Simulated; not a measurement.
Crystal: YbP.

```
Yb P
1.0
     0.00000    2.77575    2.77575
     2.77575    0.00000    2.77575
     2.77575    2.77575    0.00000
Yb P
1 1
Direct
  0.50000 0.50000 0.50000
  0.00000 0.00000 0.00000
```

```yaml
Program: an electronic-structure code
Task: relaxation of cell and atoms
Functional: PBEsol
Potentials_or_basis: built-in PAW
Cutoff: "420 eV (not typed: the program's choice for these potentials)"
k_mesh: 8 × 8 × 8
Occupations: fermi-dirac, width 0.05 eV
Spin: collinear spin, ferromagnetic start
Starting_moments: "[1.0, 0.0] μB"
Hubbard_terms: Yb f U = 8 eV
```

At the start: volume 21.39 Å³/atom.

Task: Where does the relaxation end?

Result: It ends after 6 steps and the volume is 22.45 Å³/atom (+5.0 %); space group Fm-3m (No. 225, to 0.05 Å); moment 0.00 μB per cell.

Step by step:
```tsv
step	energy change (eV)	largest force (eV/Å)	volume (Å³)
1	0.0000	0.0000	42.77
2	-0.0144	0.0000	45.98
3	-0.0193	0.0000	44.97
4	-0.0194	0.0000	44.89
5	-0.0202	0.0000	44.89
6	-0.0202	0.0000	44.89
```

Final structure:
```yaml
crystal:
  lattice:
    - [0.00000, 2.82081, 2.82081]
    - [2.82081, 0.00000, 2.82081]
    - [2.82081, 2.82081, 0.00000]
  atoms:
    - { symbol: Yb, position: [0.50000, 0.50000, 0.50000] }
    - { symbol: P, position: [0.00000, 0.00000, 0.00000] }
```

Caveat: the magnetic or orbital state may not be the lowest; the plane-wave basis is chosen anew once the cell has moved, so the energies of steps on either side of that aren't comparable; the PAW data sets come from PBE, with cores solved anew for the run's functional, which leaves a small shift of forces and pressure; the starting moments weren't kept.

Cost: the PBEsol+U cell relaxation behind this (2 atoms in its input) needed 29 s (wall time) on 2 threads of Arm Neoverse N1, with a peak memory of 0.39 GiB. Command: `dft run input.yaml --threads 2 --pin off --max-ram 5120MiB --backend cpu --events-out ev --progress --plain --runs-dir out`. The host was shared, so the time is rough. The program was a development build.
